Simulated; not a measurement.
**PbIF: convergence with xc grid**

Input of the first run (xc grid 1); the others differ in this setting and in those tied to it:

Contents of input.yaml:

```yaml
crystal:
  lattice:
    - [4.2374, 0.0, 0.0]
    - [0.0, 4.2374, 0.0]
    - [0.0, 0.0, 8.8]
  atoms:
    - { symbol: Pb, position: [0.011995, 0.497422, 0.839442] }
    - { symbol: Pb, position: [0.50069, 0.006792, 0.165127] }
    - { symbol: I, position: [-0.002145, 0.503194, 0.336771] }
    - { symbol: I, position: [0.491845, -0.005486, 0.661601] }
    - { symbol: F, position: [0.485301, 0.496378, -0.000272] }
    - { symbol: F, position: [-0.022469, -0.01351, 0.00112] }
hamiltonian:
  xc: r2scan
  pseudopotentials: { kind: paw }
kpoints:
  mp_grid: { grid: [5, 5, 3] }
scf:
  occupations: { method: gaussian, width: 0.1 }
output:
  forces: true
  stress: true
  eigenvalues: true
basis:
  xc_grid: 1
```

Potentials or basis: built-in PAW.

Launch:

```sh
$ dft run input.yaml --threads 2 --pin off --max-ram 5632MiB --backend cpu --events-out ev --progress --plain --runs-dir out
```

The cell isn't the ideal one: atoms moved at random, drawn with an rms of 0.05 Å.

Hardware: 2 threads of Arm Neoverse V2, with other jobs on the host.

```tsv
xc grid	energy less the tightest run, at zero smearing (meV/atom)	SCF cycles	CPU time (s)	peak memory (GiB)
1	-0.10	8	44	0.58
2	0.00	8	45	0.6
3	0.00	8	47	0.65
4	0.00	8	50	0.76
5	0.00	8	57	1
```

Against the tightest run, the energy stays within 1 meV/atom from 1 on. The tightest run that finished is the yardstick and may itself not be fully converged.

Caveat, for the tightest run too: odd divisions of the mesh miss points on the zone boundary, where band edges often lie, so the gap on the mesh can be too wide; spin-orbit coupling is left out, which as a rule narrows the gap of such compounds by several tenths of an eV.
